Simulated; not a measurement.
The system is EuCo2P2.

```
Eu Co P
1.0
    -1.89076    1.89076    5.43496
     1.89076   -1.89076    5.43496
     1.89076    1.89076   -5.43496
Eu Co P
1 2 2
Cartesian
  0.0000 0.0000 0.0000
  1.8908 0.0000 2.7175
  0.0000 1.8908 2.7175
  0.0000 0.0000 3.8273
  0.0000 0.0000 7.0426
```

The cell is a database's computed one.

| Property | Result |
| --- | --- |
| Program | unnamed code |
| Task | relaxation of cell and atoms |
| Functional | PBEsol |
| Dispersion | D3(BJ) |
| Potentials or basis | built-in PAW |
| Cutoff | 420 eV (not typed: the program's choice for these potentials) |
| k mesh | 10 × 10 × 10 |
| Occupations | fermi-dirac, width 0.05 eV |
| Spin | collinear spin, ferromagnetic start |
| Starting moments | [7.0, 2.0, 2.0, 0.0, 0.0] μB |

At the start: volume 15.54 Å³/atom.

Task: How do energy, volume and symmetry change on relaxing?

Result: It ends after 11 steps and the volume is 13.38 Å³/atom (-13.9 %); space group I4/mmm (No. 139, to 0.05 Å); moment 7.73 μB per cell.

Step by step:
```tsv
step	energy change (eV)	largest force (eV/Å)	volume (Å³)
1	0.0000	0.4352	77.72
2	-0.3152	0.1432	70.41
3	-0.3659	0.2107	67.53
4	-0.4157	0.2018	65.26
5	-0.4388	0.0642	67.03
6	-0.4392	0.0081	66.90
7	-0.4392	0.0180	66.95
8	-0.4393	0.0001	66.95
9	-0.4354	0.0005	66.95
10	-0.4354	0.0001	66.92
11	-0.4354	0.0000	66.92
```

Final structure:
```
CELL_PARAMETERS angstrom
-1.88247 1.88247 4.72110
1.88247 -1.88247 4.72110
1.88247 1.88247 -4.72110
ATOMIC_POSITIONS crystal
Eu 0.00000 0.00000 0.00000
Co 0.25000 0.75000 0.50000
Co 0.75000 0.25000 0.50000
P 0.37102 0.37102 0.00000
P 0.62898 0.62898 0.00000
```

Caveat: the plane-wave basis is chosen anew once the cell has moved, so the energies of steps on either side of that aren't comparable; without U or exact exchange the f levels are misplaced, which can close gaps and shift moments and volumes; the PAW data sets come from PBE, with cores solved anew for the run's functional, which leaves a small shift of forces and pressure.

Cost: the PBEsol+D3(BJ) cell relaxation behind this (5 atoms in its input) took 3.1 min of wall time on 2 threads of Intel Xeon Platinum 8375C (Ice Lake), with a peak memory of 1 GiB. Command: `dft run input.yaml --threads 2 --pin off --max-ram 5632MiB --backend cpu --events-out ev --progress --plain --runs-dir out`. The host was shared with other jobs. The program was a development build.
